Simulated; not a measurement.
# Polymorphs of TiTeSe

Method: DFT PBE, scalar-relativistic, plane waves, PAW. All cells share a 420 eV cutoff and Γ-centred k meshes spaced at most about 0.3 Å⁻¹ (about 0.25 or finer for metals, 2π included). Spin is collinear in cells that carry moments; the others ran without spin or lost their moments.

The zero of energy is the elements' standard structures at the same level; no fitted shifts are applied.

All energies are static (0 K, no zero-point motion). The comparison covers the computed candidates alone. No dispersion correction is applied, so the spacing and binding between layers, chains or molecules are poorly described (P3m1), and this can change margins and order among such cells. Spin–orbit coupling, which can matter for Te, is left out. The reference forms of Se and Te are held partly by dispersion forces, which this level lacks. Another magnetic order may lie lower.

Invented guesses and database cells were relaxed alike, and ends that match in structure, energy and magnetic state were merged. ΔE counts from the first row. Coordination counts Se or Te atoms around Ti (for each partner element, those within 1.25 times its shortest distance or 1.15 times the sum of covalent radii, where it is the nearest in units of that sum or under 1.3; a plus sign parts groups by distance over the sum of covalent radii). The ends were matched against large subsets of the Crystallography Open Database and the Materials Project, so a missing match doesn't prove that a structure is unreported.

```csv
#,reached from,type and space group,atoms,Å³/atom,coordination,ΔE (meV/atom),gap on mesh (eV),moments,in databases
1,a Materials Project cell,P3m1 (No. 156),3,26.7,Ti 6,0,0.00,none,Materials Project
2,ZrGeTe type (P4/nmm),P4/nmm (No. 129),6,21.9,Ti 9,308,0.00,none,no match
3,random cell,P-6m2 (No. 187),3,31.4,Ti 5,447,0.00,"parallel, 0.3 μB",no match
4,SrSiNi type (P-6m2),P-6m2 (No. 187),3,22.3,Ti 3+6,737,0.00,none,no match
5,LiSnAu type (P6_3/mmc),P6_3/mmc (No. 194),6,22.5,Ti 12,1172,0.00,"opposed, 1.1 μB",no match
```

The lowest: Space group P3m1 (No. 156), trigonal, a = 3.650 Å, c = 6.941 Å. Around Ti lie 3 Se at 2.54 Å and 3 Te at 2.81 Å; Te is surrounded by 3 Ti at 2.81 Å; Se has 3 Ti at 2.54 Å. Its energy over the elements is −0.93 eV/atom. It lies below the elements, which doesn't yet make it stable against other compounds or structures. Materials Project cells can be hypothetical, and an observed structure of this formula, if there is one, may be missing.

```
CELL_PARAMETERS angstrom
3.64985 0.00000 0.00000
-1.82492 3.16086 0.00000
0.00000 0.00000 6.94145
ATOMIC_POSITIONS crystal
Ti 0.00000 0.00000 0.97937
Te 0.66667 0.33333 0.24619
Se 0.33333 0.66667 0.77445
```

The second: Space group P4/nmm (No. 129), tetragonal, a = 4.263 Å, c = 7.227 Å. Around Ti lie 4 Se at 2.66 Å, 1 Te at 2.90 Å and 4 Te at 3.23 Å; Te has 1 Ti at 2.90 Å, 4 Ti at 3.23 Å, 4 Se at 3.47 Å and 4 Te at 3.48 Å; Se has 4 Ti at 2.66 Å, 4 Se at 3.01 Å and 4 Te at 3.47 Å. Counting Se or Te atoms around Ti, the first has Ti 6 and the second has Ti 9. Cells relaxed within their symmetry can be saddle points. Some types were kept out of the candidates beforehand, so the set may lack a known form.
